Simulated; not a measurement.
## ScCo$_{2}$ (Fd-3m): electronic heat capacity from the density of states

These are results of an electronic-structure code, DFT PBE, scalar-relativistic, plane waves, PAW, not measurements.

Cutoff 420 eV; k points 10×10×10 on the computed 6-atom cell (Γ-centred); Gaussian smearing, width 0.10 eV; collinear spin from starting moments -0.26 -0.26 1.24 1.24 1.24 1.24 μB.

Relaxed cell: Fd-3m, a = 6.895 Å, b = 6.895 Å, c = 6.895 Å, α = 90.00°, β = 90.00°, γ = 90.00°, 6 atoms in the primitive cell. Whether it is the stable form of this composition wasn't checked.

The density of states at the Fermi level is 5.247 states/eV in the cell of 6 atoms (2 formula units; both spins, tetrahedra on a 15×15×15 mesh). The run ends with a moment of 3.55 μB a cell (largest on a site 1.13 μB), and the figure is for this state; a paramagnetic sample can have a quite different one. Another magnetic order, if the compound takes it, can change N(E_F) and the shape of the cell a good deal.

What Sommerfeld coefficient does this give?

Per formula unit N(E_F) = 2.624 states/eV. γ = (π²/3) k_B² N(E_F) N_A = 2.357 mJ/(mol K²) per state/eV, so γ = 6.2 mJ/(mol K²), a mole of formula units. This is the bare band result: a measured γ of the same phase and magnetic order is as a rule larger by a factor 1 + λ from phonons and spin fluctuations. N(E_F) at one energy is sensitive to the mesh where the density of states has sharp peaks.

Only this magnetic start was tried.

Cost: 1 run of about 2.3 core-minutes, on Arm Neoverse V1 (shared hosts).